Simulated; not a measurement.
Computed properties of K2Ag4S3 (C2/m)

All numbers come from a PAW code. Calculated for a static, non-magnetic cell.

Structure: K2Ag4S3 (C2/m) from a database of computed structures, at its r2SCAN minimum. It is monoclinic, C2/m (No. 12); a = 17.569 Å, b = 4.266 Å, c = 11.585 Å, β = 108.2° in the conventional setting, 22.91 Å³ an atom. K has 6 S at 3.32–3.33 Å; K has 6 S at 3.13–3.36 Å; Ag has 3 S at 2.56–2.60 Å; Ag has 3 S at 2.48–2.68 Å; Ag has 3 S at 2.53–2.70 Å; Ag has 3 S at 2.50–2.73 Å; S has 6 Ag at 2.60–2.73 Å and 3 K at 3.33–3.36 Å; S has 3 Ag at 2.48–2.50 Å and 4 K at 3.13–3.33 Å (further sites aren't listed).

```yaml
crystal:
  lattice:
    - [8.78444, -2.13311, -0.00162]
    - [8.78444, 2.13311, -0.00162]
    - [-3.62482, 0.00000, 11.00282]
  atoms:
    - { symbol: K, position: [0.81341, 0.81341, 0.65865] }
    - { symbol: K, position: [0.18659, 0.18659, 0.34135] }
    - { symbol: K, position: [0.66783, 0.66783, 0.84037] }
    - { symbol: K, position: [0.33217, 0.33217, 0.15963] }
    - { symbol: Ag, position: [0.59199, 0.59199, 0.51125] }
    - { symbol: Ag, position: [0.40801, 0.40801, 0.48875] }
    - { symbol: Ag, position: [0.58890, 0.58890, 0.08488] }
    - { symbol: Ag, position: [0.97775, 0.97775, 0.36772] }
    - { symbol: Ag, position: [0.02225, 0.02225, 0.63228] }
    - { symbol: Ag, position: [0.98689, 0.98689, 0.12218] }
    - { symbol: Ag, position: [0.01311, 0.01311, 0.87782] }
    - { symbol: Ag, position: [0.41110, 0.41110, 0.91512] }
    - { symbol: S, position: [0.53325, 0.53325, 0.27538] }
    - { symbol: S, position: [0.14596, 0.14596, 0.04047] }
    - { symbol: S, position: [0.85404, 0.85404, 0.95953] }
    - { symbol: S, position: [0.16228, 0.16228, 0.61404] }
    - { symbol: S, position: [0.46675, 0.46675, 0.72462] }
    - { symbol: S, position: [0.83772, 0.83772, 0.38596] }
```

Band edges at fixed r2SCAN geometry:

| level | k mesh | gap (eV) | kind | edges | least direct gap (eV) |
| --- | --- | --- | --- | --- | --- |
| PBE | 6×6×2 | 0.11 | direct | Γ | 0.11 |
| PBE+SOC | 6×6×2 | 0.10 | direct | Γ | 0.10 |
| r2SCAN | 6×6×2 | 0.38 | direct | Γ | 0.38 |
| HSE06 | 4×4×2 | 0.89 | direct | Γ | 0.89 |

All runs use a smearing of 0.02 eV.
Wave cutoffs: 420 eV, 500 eV (r2SCAN).

HSE06 gives a direct gap of 0.89 eV at Γ. Spin-orbit coupling changes the PBE gap by -0.01 eV, to 0.10 eV.

r2SCAN covers 35 % of the step from PBE to HSE06. For gaps to 0.1 eV, spin-orbit coupling (up to 0.01 eV here) can be left out. Among these functionals the gap stays direct.

Only the levels marked +SOC include spin-orbit coupling.

Gaps or overlaps of about a tenth of an eV are at the limit of these meshes: between the points read a gap can be smaller or closed.

The meshes of the hybrids are coarse, so their gaps aren't converged to the digits shown.

Run times: 6 timed runs behind this (inputs of 18 atoms) took 17 s to 3.2 min of wall time each (median 36 s), on one NVIDIA H100 GPU, with 5 threads of AMD EPYC 7R13 (Zen 3). For example: PBE band structure, 28 s; r2SCAN single point, 34 s; PBE relaxation, 38 s; r2SCAN relaxation, 47 s; HSE06 single point, 3.2 min. This isn't a like-for-like benchmark. The hosts were shared, so the times are rough. The program was a development build.
